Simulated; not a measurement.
What is wrong with this input? (CoSn₂)

Intended: CoSn₂, r2SCAN, plane waves and PAW. The input:

```yaml
crystal:
  lattice:
    - [-3.1825, 3.1825, 2.7285]
    - [3.1825, -3.1825, 2.7285]
    - [3.1825, 3.1825, -2.7285]
  atoms:
    - { symbol: Co, position: [0.25, 0.25, 0.0] }
    - { symbol: Co, position: [0.75, 0.75, 0.0] }
    - { symbol: Sn, position: [0.658, 0.158, 0.816] }
    - { symbol: Sn, position: [0.158, 0.342, 0.5] }
    - { symbol: Sn, position: [0.342, 0.842, 0.184] }
    - { symbol: Sn, position: [0.842, 0.658, 0.5] }
basis:
  ecutwfc: 500
kpoints:
  mp_grid: { grid: [8, 8, 8] }
hamiltonian:
  xc: r2scan
scf:
  occupations: { method: gaussian, width: 0.1 }
output:
  forces: true
  stress: true
  eigenvalues: true
```

Command:

```bash
dft run input.yaml --threads 1 --pin off --max-ram 2560MiB --backend cpu --events-out ev --progress --plain --runs-dir out
```

Output, shortened (HF is the Harris–Foulkes energy, dr2 the density residual in eV):

```text
Pseudopotential: Co, paw, valence charge 17, recommended cutoff 500 eV (meta_gga)
Pseudopotential: Sn, paw, valence charge 14, recommended cutoff 500 eV (meta_gga)
Crystal: 6 atoms, lattice volume = 110.540 Å³
Basis set: ecut = 500 eV, 2773 PW (Γ), exchange–correlation on 160×160×160 points (64 copies of the dense FFT grid, shifted against one another)
Bands: 54, of which v1, the nominal top of the filled ones, is band 45 counted from 1 (44 counted from 0)
Symmetry: 16 space group operations
Space group: I4/mcm (ITA 140), of the structure as read, at distance tolerance 4.8e-5 Å
k-points: 59 of 512
PAW frozen core: Co, regenerated for the run's functional (the file was generated under x = pbe(κ = 0.804, μ = 0.2195), c = pbe(β = 0.0667))
PAW frozen core: Sn, regenerated for the run's functional (the file was generated under x = pbe(κ = 0.804, μ = 0.2195), c = pbe(β = 0.0667))
Initial density: superposition of atomic densities, corrected by the library's trained network
SCF iter   1: HF=-34416.725509 eV  Δρ=3.19e-2  dr2=1.01e0  dr2_τ=8.28e-2
SCF iter   2: HF=-34416.972907 eV  Δρ=5.15e-2  dr2=2.08e0  dr2_τ=1.18e-2  recentre
SCF iter   3: HF=-34416.811744 eV  Δρ=9.01e-3  dr2=9.56e-2  dr2_τ=3.76e-4
SCF iter   4: HF=-34416.805980 eV  Δρ=3.72e-3  dr2=8.74e-3  dr2_τ=4.01e-5
   ...
SCF iter   9: HF=-34416.807225 eV  Δρ=3.78e-5  dr2=1.28e-6  dr2_τ=1.50e-7
SCF iter  10: HF=-34416.807225 eV  Δρ=1.51e-5  dr2=1.83e-7  dr2_τ=6.76e-9
SCF iter  11: F=-34416.807225 eV  HF=-34416.807225 eV  Δρ=3.15e-6  dr2=1.24e-8  dr2_τ=2.56e-10
SCF 1 converged in 11 iterations: F = -34416.807225 eV  dr2 = 1.24e-8
SCF converged after 11 iterations
Free energy (F): -34416.807225 eV
E sigma→0 (E₀):  -34416.799739 eV
Entropy (-TS):   -0.014973 eV (-2.495 meV/atom)
Fermi energy:    14.761567 eV
--- Forces (eV/Å), atoms counted from 1 ---
  atom   1  Co    -0.00000000     0.00000000     0.00000000
  atom   2  Co    -0.00000000    -0.00000000    -0.00000000
  atom   3  Sn     0.65663902     0.65663902     0.00000000
  atom   4  Sn    -0.65663902     0.65663902    -0.00000000
  atom   5  Sn    -0.65663902    -0.65663902    -0.00000000
  atom   6  Sn     0.65663902    -0.65663902     0.00000000
--- Stress (GPa, compression-positive) ---
       -2.204379       0.000000       0.000000
        0.000000      -2.204379      -0.000000
        0.000000      -0.000000      -2.921200
  P = ⅓ Tr σ = -2.4433 GPa (-24.433 kbar)
```

Problem. What is the cause?
A. Lattice vectors in bohr read as angstrom
B. Starting moments without spin polarisation
C. No spin polarisation on a magnet
D. Cartesian positions typed as fractional ones
E. A smearing wider than the gap allows

Solution. C. Without spin the run can't find the magnetic state. The cure is spin polarisation with moments.

Mended input, as a difference:

```diff
 crystal:
   atoms:
-    - { symbol: Co, position: [0.25, 0.25, 0.0] }
-    - { symbol: Co, position: [0.75, 0.75, 0.0] }
+    - { symbol: Co, position: [0.25, 0.25, 0.0], spin: 1.22 }
+    - { symbol: Co, position: [0.75, 0.75, 0.0], spin: -1.39 }
+magnetization:
+  spin_polarized: true
```

Result of the mended run: a largest force of 0.859 eV/Å, a pressure of -0.68 GPa. The faulty run's energy lay 8.01 meV per atom higher.

Time of the mended run: 5.2 min on 1 thread of Oxide Virtual Turin-like Processor (Zen 5) (shared host), peak memory 1.1 GiB.